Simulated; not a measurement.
# MgTl: changes ranked by their effect on the pressure

```yaml
crystal:
  lattice:
    - [3.63500, 0.00000, 0.00000]
    - [0.00000, 3.63500, 0.00000]
    - [0.00000, 0.00000, 3.63500]
  atoms:
    - { symbol: Mg, position: [0.00000, 0.00000, 0.00000] }
    - { symbol: Tl, position: [0.50000, 0.50000, 0.50000] }
```

Atom numbers follow the list: Mg1, Tl2.

The cell is COD entry 1523145, as deposited and not checked against the literature; nothing was relaxed. It is an old determination, and later ones may differ.

These are results of DFT, PBE, all-electron LAPW, scalar-relativistic, not measurements.

Settings: a Γ-centred 9×9×9 k mesh, Fermi–Dirac smearing of 0.05 eV, basis error target 0.5 meV/atom, no spin polarisation.

Spin–orbit coupling is off unless a change turns it on.

In this reference run the pressure is 1.5 GPa (positive in compression). Each change below is made alone, on the same k mesh, with fractional coordinates held unless an atom is moved; x, y and z are the Cartesian axes.

Q: Order the changes by the shift of the pressure, most negative first.
A. volume scaled by 0.975
B. functional pbesol
C. volume scaled by 1.025
D. functional r2scan
E. atom 2 (Tl) moved by (0.0849, 0.0849, 0.0000) Å
F. spin-orbit coupling on

A: B (-2.2 GPa), D (-1.7 GPa), C (-1.0 GPa), F (-0.6 GPa), E (+0.1 GPa), A (+1.1 GPa).

Time and hardware: 7 timed runs behind this (inputs of 2 atoms) took 8.3 s to 1.7 min of wall time each (median 13 s), on one thread of Arm Neoverse V1 or Arm Neoverse V2 (where recorded). Launch command of the longest: `dft run input.yaml --threads 1 --pin off --max-ram 2048MiB --backend cpu --events-out ev --progress --plain --runs-dir out`. Some hosts were shared with other jobs. The program was a development build.
